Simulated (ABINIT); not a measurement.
The system is CaF2 (Fluorite).

```
CELL_PARAMETERS angstrom
0.00000 2.73100 2.73100
2.73100 0.00000 2.73100
2.73100 2.73100 0.00000
ATOMIC_POSITIONS crystal
Ca 0.00000 0.00000 0.00000
F 0.75000 0.75000 0.75000
F 0.25000 0.25000 0.25000
```

```yaml
Program: ABINIT 10.8.3 (patched build)
Task: single point
Functional: PBE
Potentials_or_basis: JTH PAW PBE v2.0
Cutoff: 626 eV
k_mesh: 8 × 8 × 8
Occupations: fermi-dirac, width 0.05 eV
Spin: no spin polarisation
```

On this cell: pressure 2.0 GPa; largest force zero by symmetry; band gap on the k mesh 7.29 eV, indirect (least direct gap 7.54 eV).

The same run follows on a disturbed copy (atoms moved at random, drawn with an rms of 0.05 Å):

```
CELL_PARAMETERS angstrom
0.00000 2.73100 2.73100
2.73100 0.00000 2.73100
2.73100 2.73100 0.00000
ATOMIC_POSITIONS crystal
Ca 0.01836 0.99261 0.98939
F 0.74299 0.75433 0.75807
F 0.25247 0.23975 0.24184
```

What changes?

The energy moves by +7.8 meV/atom; pressure 2.3 GPa; largest force 0.398 eV/Å; band gap on the k mesh 7.26 eV, indirect (least direct gap 7.52 eV).

Forces on the atoms (eV/Å):
```
Ca   0.166 -0.154 -0.213
F   -0.392  0.024  0.064
F    0.227  0.130  0.149
```

Stress tensor (GPa, compression positive):
```
2.41 0.05 0.04
0.05 2.25 0.93
0.04 0.93 2.22
```

A k mesh can miss the band edges.

Of two timed runs behind this (PBE single point; inputs of 3 atoms), the shorter took 23 s of wall time and the longer 3.2 min, on one thread of Arm Neoverse V1. Launch command: `abinit run.abi > log 2>&1`. The hosts were shared with other jobs.
